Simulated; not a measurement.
**LuAl₂Ge₂**

**What was measured.** A cell as deposited of trigonal LuAl2Ge2 (space group P-3m1), temperature not stated, from the Crystallography Open Database (2002), has a, c = 4.160, 6.615 Å and 19.83 Å³/atom.

Computed with an electronic-structure code (plane waves, PAW, 420 eV cutoff): HSE06, scalar-relativistic, no spin polarisation, Γ-centred 6×6×4 mesh, 0.05 eV Gaussian smearing. The datasets are the program's generated set soft_2.

```cif
data_structure
_symmetry_space_group_name_H-M 'P-3m1'
_symmetry_Int_Tables_number 164
_cell_length_a 4.2312
_cell_length_b 4.2312
_cell_length_c 6.5239
_cell_angle_alpha 90.000
_cell_angle_beta 90.000
_cell_angle_gamma 120.000
_cell_volume 101.15
loop_
_atom_site_label
_atom_site_type_symbol
_atom_site_symmetry_multiplicity
_atom_site_Wyckoff_symbol
_atom_site_fract_x
_atom_site_fract_y
_atom_site_fract_z
_atom_site_occupancy
Lu1 Lu 1 a 0.00000 0.00000 0.00000 1
Al1 Al 2 d 0.33333 0.66667 0.64630 1
Ge1 Ge 2 d 0.33333 0.66667 0.25248 1
```

The chain of runs began from a cell as deposited in COD, expanded in volume.

The cell above was scaled in volume, and shape and atoms were relaxed at each volume within its symmetry. Energies are counted from the cell above.

The volume is at zero pressure for this level.

```json
{"V (Å³/atom)": "19.42", "ΔE (meV/atom)": "8.3", "P (GPa)": "3.5"}
{"V (Å³/atom)": "19.83", "ΔE (meV/atom)": "1.9", "P (GPa)": "1.6"}
{"V (Å³/atom)": "20.23", "ΔE (meV/atom)": "0.0", "P (GPa)": "-0.1"}
{"V (Å³/atom)": "20.63", "ΔE (meV/atom)": "2.1", "P (GPa)": "-1.6"}
{"V (Å³/atom)": "21.04", "ΔE (meV/atom)": "7.9", "P (GPa)": "-2.9"}
```

**Question.** What do the points give for the equilibrium volume, the bulk modulus and its pressure derivative (third-order Birch–Murnaghan)?

**Answer.** V0 = 20.21 Å³/atom, B0 = 80 GPa, B0′ = 4.2.

B0·V0 = 79.9 GPa × 20.21 Å³ = 10.08 eV/atom sets the scale: near the minimum ΔE ≈ ½ B0 V0 x², with x = V/V0 − 1, and a pressure of 0.8 GPa squeezes the volume by about 1 %. At the ends of the curve: x = −3.9 % predicts 7.7 meV/atom and the run gives 8.3; x = +4.1 % predicts 8.5 meV/atom and the run gives 7.9. The lopsidedness is anharmonic: atoms resist being pushed together more than being pulled apart.

**Comparison.** The computed cell (4.231, 6.524 Å, 20.23 Å³/atom) differs from the database's by +2.0 % in volume, about +0.7 % in length. The axes miss by +1.7 %, −1.4 %, so errors cancel in the volume. The static lattice lacks zero-point motion and thermal expansion, roughly 0.8 to 1.9 % in volume at 300 K (room temperature assumed) by Grüneisen's rule, γ·3k_BT/(B0·V0) with γ of 1 to 2.5, so this level's own overestimate is larger than the figure, nearer 2.8 to 3.9 %.

Scalar-relativistic only: spin–orbit splittings of the heavy atoms' levels are missing. The cell is a metal with an odd number of electrons, and spin polarisation wasn't tried. Pressures of hybrids are less tightly converged. For a metal under a hybrid functional this mesh is coarse.

Wall-clock times with 5 atoms in the input, where recorded: HSE06 fixed-volume relaxation (4 runs), 3 to 3.6 min each; HSE06 single point, 9.2 min. They ran on 4 threads of Arm Neoverse V2. Launch command: `dft run input.yaml --threads 4 --pin off --max-ram 8192MiB --backend cpu --events-out ev --progress --plain --runs-dir out`. This isn't a like-for-like benchmark. The hosts were shared, and the program was a development build.
